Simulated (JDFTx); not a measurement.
The system is BaO.

```xyz
2
Lattice="0.0000 2.7500 2.7500 2.7500 0.0000 2.7500 2.7500 2.7500 0.0000" Properties=species:S:1:pos:R:3 pbc="T T T"
Ba    0.0000    0.0000    0.0000
O     2.7500    2.7500    2.7500
```

Base run:

| Item | Value |
| --- | --- |
| Program | JDFTx 1.7.0 (patched build) |
| Functional | PBE |
| Potentials or basis | PseudoDojo-SR-PBE-0.5-standard |
| Cutoff | 1143 eV |
| Density cutoff | 9143 eV |
| k mesh | 8 × 8 × 8 |
| Occupations | fermi-dirac, width 0.05 eV |
| Spin | no spin polarisation |

Its results: band gap on the k mesh 1.98 eV, direct; pressure 2.8 GPa.

**Question.** The run is repeated on the same cell with these changes: functional from PBE to HLE16. What comes out?

**Answer.** Band gap on the k mesh 3.52 eV, direct; pressure -6.8 GPa.

Caveats: the empty levels aren't tightly converged; spin-orbit coupling is left out, which moves the levels of the heavy elements; the potentials were made for a functional far from this one (some runs); the potentials were made for another functional, which shifts forces and pressure (some runs).

A k mesh can miss the band edges.

Wall-clock times with 2 atoms in the input: PBE single point, 2.4 min; HLE16 single point, 2.5 min. They ran on one thread of Intel Xeon 6975P-C (Granite Rapids). Launch command: `jdftx -c 1 -i BaO.in -o BaO.out`. Each time covers all that its run computed. The hosts were shared with other jobs.
